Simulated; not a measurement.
YSb:

```
Sb Y
1.0
     0.00000    3.09500    3.09500
     3.09500    0.00000    3.09500
     3.09500    3.09500    0.00000
Sb Y
1 1
Direct
  0.00000 0.00000 0.00000
  0.50000 0.50000 0.50000
```

* Program: an electronic-structure code
* Task: single point
* Functional: PBE
* Potentials or basis: built-in PAW
* Cutoff: 420 eV (not typed: the program's choice for these potentials)
* k mesh: 8 × 8 × 8
* Occupations: fermi-dirac, width 0.05 eV
* Spin: no spin polarisation

On this cell: pressure 0.4 GPa; largest force zero by symmetry; band gap on the k mesh none (metal or under the smearing width).

The same run follows on a disturbed copy (atoms moved at random, drawn with an rms of 0.05 Å):

```
CELL_PARAMETERS angstrom
0.00000 3.09500 3.09500
3.09500 0.00000 3.09500
3.09500 3.09500 0.00000
ATOMIC_POSITIONS crystal
Sb 0.99456 0.00094 0.99519
Y 0.50423 0.49907 0.50558
```

What does the disturbed cell give?

The energy (extrapolated to zero smearing) moves by +6.4 meV/atom; pressure 0.6 GPa; largest force 0.354 eV/Å; band gap on the k mesh none (metal or under the smearing width).

Forces on the atoms (eV/Å):
```
Sb   0.129  0.308  0.118
Y   -0.129 -0.308 -0.118
```

Stress tensor (GPa, compression positive):
```
 0.48 -0.05 -0.02
-0.05  0.72 -0.05
-0.02 -0.05  0.47
```

Time and hardware: of two timed runs behind this (PBE single point; inputs of 2 atoms), the shorter took 1.5 s of wall time and the longer 20 s, on one thread of Intel Xeon at 2.3 GHz. Launch command: `dft run input.yaml --threads 1 --pin off --max-ram 3584MiB --backend cpu --events-out ev --progress --plain --runs-dir out`. The hosts were shared with other jobs. The program was a development build.
